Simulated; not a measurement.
Elastic constants of ScBi (Fm-3m) under pressure

```yaml
crystal:
  lattice:
    - [0.00000, 2.96994, 2.96994]
    - [2.96994, 0.00000, 2.96994]
    - [2.96994, 2.96994, 0.00000]
  atoms:
    - { symbol: Sc, position: [0.50000, 0.50000, 0.50000] }
    - { symbol: Bi, position: [0.00000, 0.00000, 0.00000] }
```

This is the zero-pressure cell. At each pressure cell and atoms are relaxed in this structure, and the constants are slopes of the stress at strains of ±0.005 with relaxed ions (the coefficients that govern stability under load). Level: PBEsol, PAW on the program's default frozen-core files (fitted under PBE), scalar-relativistic; k mesh 14×14×14, strains of ±0.005, Fermi-Dirac smearing of 0.080 eV, cutoff 420 eV. P is the pressure of the relaxed cell, less that of this one.

| P (GPa) | V/V₀ | C11 (GPa) | C12 (GPa) | C44 (GPa) |
| --- | --- | --- | --- | --- |
| 0.00 | 1.0000 | 148.8 | 22.4 | 19.7 |
| 0.98 | 0.9853 | 159.0 | 23.4 | 19.7 |
| 2.00 | ? | ? | ? | ? |
| 4.04 | 0.9458 | 190.0 | 26.5 | 19.4 |
| 7.00 | 0.9140 | 219.1 | 29.3 | 19.1 |
| 9.98 | 0.8867 | 247.5 | 32.1 | 18.7 |
| 14.99 | 0.8482 | 293.9 | 36.6 | 17.8 |

**Question.** Does the bulk modulus from the constants agree with the pressure-volume curve?

**Answer.** A third-order Birch-Murnaghan fit to the volumes shown (F against f, f = [(V₀/V)^(2/3) − 1]/2) gives B₀ = 64.5 GPa and B′ = 4.2. Its −V dP/dV stands beside (C11 + 2C12)/3:

```csv
P (GPa),from P(V),from the constants
0.00,64.5,64.5
0.98,68.6,68.6
4.04,80.9,81.0
7.00,92.5,92.6
9.98,103.9,103.9
14.99,122.6,122.4
```

**Question.** What are the pressure derivatives at zero pressure?

**Answer.** Slopes at V₀ of quadratic fits in −ln(V/V₀) through the first four rows shown, divided by B₀: dC11/dP = 10.4, dC12/dP = 1.1, dC44/dP = 0.0. The mean slopes up to 4.0 GPa are 10.2, 1.0, -0.1; curvature and scatter of the constants part the two. The combination (dC11/dP + 2 dC12/dP)/3 = 4.2 stands against B′.

**Question.** Fill the row at 2.00 GPa.

**Answer.** Cubic fits in −ln(V/V₀) through all rows shown give C11 = 169.5, C12 = 24.5, C44 = 19.6 GPa. Computed: V/V₀ = 0.9712, C11 (GPa) = 169.5, C12 (GPa) = 24.5, C44 (GPa) = 19.6.

**Question.** Does a shear stiffness soften?

**Answer.** C44 goes from 19.7 to 17.8 GPa; (C11 − C12)/2 goes from 63.2 to 128.7 GPa. C44 softens under pressure, though the lattice stays mechanically stable over this range.

Limits of these numbers: the structure is a database entry and needn't be the stable phase; no other phase was computed; many crystals of this kind change structure within this range, and rows or crossings beyond such a change describe a metastable lattice; frozen-core PAW files fitted under PBE, their cores solved anew for the functional of the run; responses of metals move with mesh and smearing; no spin-orbit coupling on heavy atoms; the softest shear constant rests on one k mesh, and a soft shear can herald a distortion on cooling; phonons weren't checked at these pressures.

Wall time of the runs with 2 atoms in the input: PBEsol relaxation (7 runs), 17 to 21 s each; PBEsol elastic-constant run (7 runs), 60 to 66 s each. They ran on one thread of Arm Neoverse V2. Launch command: `dft run input.yaml --threads 1 --pin off --max-ram 3072MiB --backend cpu --events-out ev --progress --plain --runs-dir out`. Each time covers all that its run computed. The hosts were shared, and the program was a development build.
